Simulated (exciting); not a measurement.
# SnS (Fm-3m) in exciting: a series of runs

One crystal, SnS, is run at these levels: PBE, PBEsol, LDA; tasks: single point.

All numbers are computed with exciting sodium; they aren't measurements. Logs are shortened: lines on timing, memory, paths and dates and some standing lists are left out, and cuts for length are marked.

## Step 1: Starting point

It takes space group Fm-3m (No. 225, cubic). Conventional cell: a = 5.800 Å, b = 5.800 Å, c = 5.800 Å, α = 90.00°, β = 90.00°, γ = 90.00°. Sn (site symmetry m-3m) has 6 S at 2.90 Å as nearest neighbours. Around S (site symmetry m-3m) lie 6 Sn at 2.90 Å.

Measurements of this composition are mostly on another form, of space group No. 62.

## Step 2: Single point, PBE

File input.xml:

```xml
<input>
  <title>SnS</title>
  <structure speciespath="./" tshift="false">
    <crystal scale="1">
      <basevect>0.000000000000 5.480205761415 5.480205761415</basevect>
      <basevect>5.480205761415 0.000000000000 5.480205761415</basevect>
      <basevect>5.480205761415 5.480205761415 0.000000000000</basevect>
    </crystal>
    <species speciesfile="Sn.xml" rmt="2.3">
      <atom coord="0.500000000000 0.500000000000 0.500000000000"/>
    </species>
    <species speciesfile="S.xml" rmt="1.9">
      <atom coord="0.000000000000 0.000000000000 0.000000000000"/>
    </species>
  </structure>
  <groundstate do="fromscratch" ngridk="8 8 8" rgkmax="7.5" gmaxvr="14" lmaxapw="10" lmaxmat="10" lmaxvr="8" xctype="GGA_PBE" stype="Gaussian" swidth="0.00073499" nempty="10" ValenceRelativity="iora*" epsengy="1e-05" epspot="1e-05" maxscl="60" tforce="true" outputlevel="low"/>
</input>
```

Potentials or basis: all-electron LAPW+lo, shipped species files, valence relativity iora*.

Run with:

```bash
OMP_NUM_THREADS=1 exciting_smp
```

INFO.OUT:

```text
================================================================================
EXCITING SODIUM started
[... 10 lines left out ...]

 Lattice vectors (cartesian) :
      0.0000000000      5.4802057614      5.4802057614
      5.4802057614      0.0000000000      5.4802057614
      5.4802057614      5.4802057614      0.0000000000

 Reciprocal lattice vectors (cartesian) :
     -0.5732618063      0.5732618063      0.5732618063
      0.5732618063     -0.5732618063      0.5732618063
      0.5732618063      0.5732618063     -0.5732618063

 Unit cell volume                           :     329.1702599777
 Brillouin zone volume                      :       0.7535620425

 Species :    1 (Sn)
     parameters loaded from                 :    Sn.xml
     name                                   :    tin

     atomic positions (lattice) :
       1 :   0.50000000  0.50000000  0.50000000

 Species :    2 (S)
     parameters loaded from                 :    S.xml
     name                                   :    sulphur

     atomic positions (lattice) :
       1 :   0.00000000  0.00000000  0.00000000

 Total number of atoms per unit cell        :       2

 Spin treatment                             :    spin-unpolarised

 Number of Bravais lattice symmetries       :      48
 Number of crystal symmetries               :      48

 k-point grid                               :       8    8    8
 Total number of k-points                   :      29
 k-point set is reduced with crystal symmetries

 R^MT_min * |G+k|_max (rgkmax)              :       7.50000000

 G-vector grid sizes                        :      36    36    36
 Total number of G-vectors                  :   15353

 Total nuclear charge                       :     -66.00000000
 Total electronic charge                    :      66.00000000

 Number of empty states                     :      10
 Total number of valence states             :      24

 Exchange-correlation type                  :      20
     Perdew-Burke-Ernzerhof, Phys. Rev. Lett. 77, 3865 (1996)
     Generalised gradient approximation (GGA)

 Smearing scheme                            :    Gaussian
 Smearing width                             :       0.00073499

++++++++++++++++++++++++++++++++++++++++++++++++++++++++++++++++++++++++++++++++
+ Ending initialization                                                        +
++++++++++++++++++++++++++++++++++++++++++++++++++++++++++++++++++++++++++++++++

********************************************************************************
* Groundstate module started                                                   *
********************************************************************************
 Output level for this task is set to low

++++++++++++++++++++++++++++++++++++++++++++++++++++++++++++++++++++++++++++++++
[... 5 lines left out ...]
+ SCF iteration number :    1                                                  +
++++++++++++++++++++++++++++++++++++++++++++++++++++++++++++++++++++++++++++++++
 Total energy                               :     -6577.01547556
 _______________________________________________________________
 Fermi energy                               :         0.23031795
 DOS at Fermi energy (states/Ha/cell)       :         0.00000000
 Electron charge: Core leakage              :         0.00090181

 Estimated fundamental gap                  :         0.01217615
        valence-band maximum at    5      0.5000  0.0000  0.0000
     conduction-band minimum at    5      0.5000  0.0000  0.0000
[... 230 lines left out ...]
 RMS change in effective potential (target) :  0.494669E-09  ( 0.100000E-04)
 Absolute change in total energy   (target) :  0.588416E-06  ( 0.100000E-04)
 Charge distance                   (target) :  0.295156E-09  ( 0.100000E-04)
 Abs. change in max-nonIBS-force   (target) :   0.00000      ( 0.500000E-04)

++++++++++++++++++++++++++++++++++++++++++++++++++++++++++++++++++++++++++++++++
| Convergency criteria checked for the last 2 iterations                       +
| Convergence targets achieved. Performing final SCF iteration                 +
++++++++++++++++++++++++++++++++++++++++++++++++++++++++++++++++++++++++++++++++
 Total energy                               :     -6578.31357106
 _______________________________________________________________
 Fermi energy                               :         0.23619270
 DOS at Fermi energy (states/Ha/cell)       :         0.00000000
 Electron charge: Core leakage              :         0.00090468

 Estimated fundamental gap                  :         0.02301366
        valence-band maximum at    5      0.5000  0.0000  0.0000
     conduction-band minimum at    5      0.5000  0.0000  0.0000

++++++++++++++++++++++++++++++++++++++++++++++++++++++++++++++++++++++++++++++++
+ Self-consistent loop stopped                                                 +
++++++++++++++++++++++++++++++++++++++++++++++++++++++++++++++++++++++++++++++++
 STATE.OUT is written

--------------------------------------------------------------------------------
- Writing atomic positions and forces                                          -
--------------------------------------------------------------------------------

 Atomic positions (lattice) :
 atom     1  Sn  :     0.50000000    0.50000000    0.50000000
 atom     2   S  :     0.00000000    0.00000000    0.00000000

 Total atomic forces including IBS (cartesian) :
 atom     1  Sn  :     0.00000000    0.00000000    0.00000000
 atom     2   S  :    -0.00000000   -0.00000000   -0.00000000

 Atomic force components including IBS (cartesian) :
 atom     1  Sn  :    -0.00000000    0.00000000   -0.00000000   HF force
                 :     0.00000000    0.00000000    0.00000000   core correction
                 :     0.00000000   -0.00000000    0.00000000   IBS correction
 atom     2   S  :     0.00000000   -0.00000000    0.00000000   HF force
                 :    -0.00000000   -0.00000000   -0.00000000   core correction
                 :    -0.00000000    0.00000000   -0.00000000   IBS correction

********************************************************************************
[... 7 lines left out ...]
| EXCITING SODIUM stopped                                                      =
================================================================================
```

WARNINGS.OUT:

```text
Inversion symmetry is present. Consider using input%groundstate%solver%type = "inversionsymmetry"
```

Wall time 74 s (1 thread of Arm Neoverse V2, shared host); peak memory 0.14 GiB.

Results:

- Free energy: -179005.0314 eV
- Band gap on the k mesh: 0.63 eV, direct

Caveat: spin-orbit coupling is left out, which moves the levels of the heavy elements. A k mesh can miss the band edges.

## Step 3: Single point, PBEsol

input.xml, as its differences from that of step 2:

```diff
@@ -15,3 +15,3 @@
   </structure>
-  <groundstate do="fromscratch" ngridk="8 8 8" rgkmax="7.5" gmaxvr="14" lmaxapw="10" lmaxmat="10" lmaxvr="8" xctype="GGA_PBE" stype="Gaussian" swidth="0.00073499" nempty="10" ValenceRelativity="iora*" epsengy="1e-05" epspot="1e-05" maxscl="60" tforce="true" outputlevel="low"/>
+  <groundstate do="fromscratch" ngridk="8 8 8" rgkmax="7.5" gmaxvr="14" lmaxapw="10" lmaxmat="10" lmaxvr="8" xctype="GGA_PBE_SOL" stype="Gaussian" swidth="0.00367493" nempty="10" ValenceRelativity="iora*" epsengy="1e-05" epspot="1e-05" maxscl="60" tforce="true" outputlevel="normal"/>
 </input>
```

Potentials or basis: all-electron LAPW+lo, shipped species files, valence relativity iora*.

Run with:

```bash
OMP_NUM_THREADS=1 exciting_smp
```

INFO.OUT:

```text
================================================================================
EXCITING SODIUM started
[... 10 lines left out ...]

 Lattice vectors (cartesian) :
      0.0000000000      5.4802057614      5.4802057614
      5.4802057614      0.0000000000      5.4802057614
      5.4802057614      5.4802057614      0.0000000000

 Reciprocal lattice vectors (cartesian) :
     -0.5732618063      0.5732618063      0.5732618063
      0.5732618063     -0.5732618063      0.5732618063
      0.5732618063      0.5732618063     -0.5732618063

 Unit cell volume                           :     329.1702599777
 Brillouin zone volume                      :       0.7535620425

 Species :    1 (Sn)
     parameters loaded from                 :    Sn.xml
     name                                   :    tin
     nuclear charge                         :     -50.00000000
     electronic charge                      :      50.00000000
     atomic mass                            :  216395.09200000
     muffin-tin radius                      :       2.30000000
     # of radial points in muffin-tin       :     400

     atomic positions (lattice) :
       1 :   0.50000000  0.50000000  0.50000000

 Species :    2 (S)
     parameters loaded from                 :    S.xml
     name                                   :    sulphur
     nuclear charge                         :     -16.00000000
     electronic charge                      :      16.00000000
     atomic mass                            :   58452.74216000
     muffin-tin radius                      :       1.90000000
     # of radial points in muffin-tin       :     300

     atomic positions (lattice) :
       1 :   0.00000000  0.00000000  0.00000000

 Total number of atoms per unit cell        :       2

 Spin treatment                             :    spin-unpolarised
[... 40 lines left out ...]

 Using multisecant Broyden potential mixing
[... 16 lines left out ...]
+ SCF iteration number :    1                                                  +
++++++++++++++++++++++++++++++++++++++++++++++++++++++++++++++++++++++++++++++++
 Total energy                               :     -6572.47341225
 _______________________________________________________________
 Fermi energy                               :         0.22623549
 Kinetic energy                             :      6904.12009676
 Coulomb energy                             :    -13289.00717032
 Exchange energy                            :      -183.81223688
 Correlation energy                         :        -3.77410181
[... 386 lines left out ...]
 RMS change in effective potential (target) :  0.647406E-09  ( 0.100000E-04)
 Absolute change in total energy   (target) :  0.415599E-06  ( 0.100000E-04)
 Charge distance                   (target) :  0.252134E-09  ( 0.100000E-04)
 Abs. change in max-nonIBS-force   (target) :   0.00000      ( 0.500000E-04)

++++++++++++++++++++++++++++++++++++++++++++++++++++++++++++++++++++++++++++++++
| Convergency criteria checked for the last 2 iterations                       +
| Convergence targets achieved. Performing final SCF iteration                 +
++++++++++++++++++++++++++++++++++++++++++++++++++++++++++++++++++++++++++++++++
 Total energy                               :     -6574.94856237
 _______________________________________________________________
 Fermi energy                               :         0.22823393
 Kinetic energy                             :      6901.76558538
 Coulomb energy                             :    -13289.17235107
 Exchange energy                            :      -183.76500800
 Correlation energy                         :        -3.77678868

 DOS at Fermi energy (states/Ha/cell)       :         0.00019020

 Electron charges :
     core                                   :        40.00000000
     core leakage                           :         0.00091168
     valence                                :        26.00000000
     interstitial                           :         5.21519355
     charge in muffin-tin spheres :
                  atom     1    Sn          :        47.29475572
                  atom     2     S          :        13.49005073
     total charge in muffin-tins            :        60.78480645
     total charge                           :        66.00000000

++++++++++++++++++++++++++++++++++++++++++++++++++++++++++++++++++++++++++++++++
+ Self-consistent loop stopped                                                 +
++++++++++++++++++++++++++++++++++++++++++++++++++++++++++++++++++++++++++++++++
 STATE.OUT is written

--------------------------------------------------------------------------------
- Writing atomic positions and forces                                          -
--------------------------------------------------------------------------------

 Atomic positions (lattice) :
 atom     1  Sn  :     0.50000000    0.50000000    0.50000000
 atom     2   S  :     0.00000000    0.00000000    0.00000000

 Total atomic forces including IBS (cartesian) :
 atom     1  Sn  :    -0.00000000    0.00000000    0.00000000
 atom     2   S  :     0.00000000   -0.00000000   -0.00000000

 Atomic force components including IBS (cartesian) :
 atom     1  Sn  :    -0.00000000    0.00000000   -0.00000000   HF force
                 :    -0.00000000    0.00000000    0.00000000   core correction
                 :    -0.00000000   -0.00000000    0.00000000   IBS correction
 atom     2   S  :     0.00000000   -0.00000000    0.00000000   HF force
                 :     0.00000000   -0.00000000   -0.00000000   core correction
                 :     0.00000000    0.00000000   -0.00000000   IBS correction

********************************************************************************
[... 7 lines left out ...]
| EXCITING SODIUM stopped                                                      =
================================================================================
```

It took 72 s on 1 thread of Arm Neoverse V2, shared host; peak memory 0.14 GiB.

Results:

| Quantity | Value |
| --- | --- |
| Free energy | -178913.4649 eV |
| Band gap on the k mesh | 0.66 eV, indirect (least direct gap 0.72 eV) |
| All electrons inside the program's atomic spheres | Sn 47.29; S 13.49 (radii Sn 2.3, S 1.9 bohr) |

Caveat: spin-orbit coupling is left out, which moves the levels of the heavy elements.

[end of part 1 of 2]
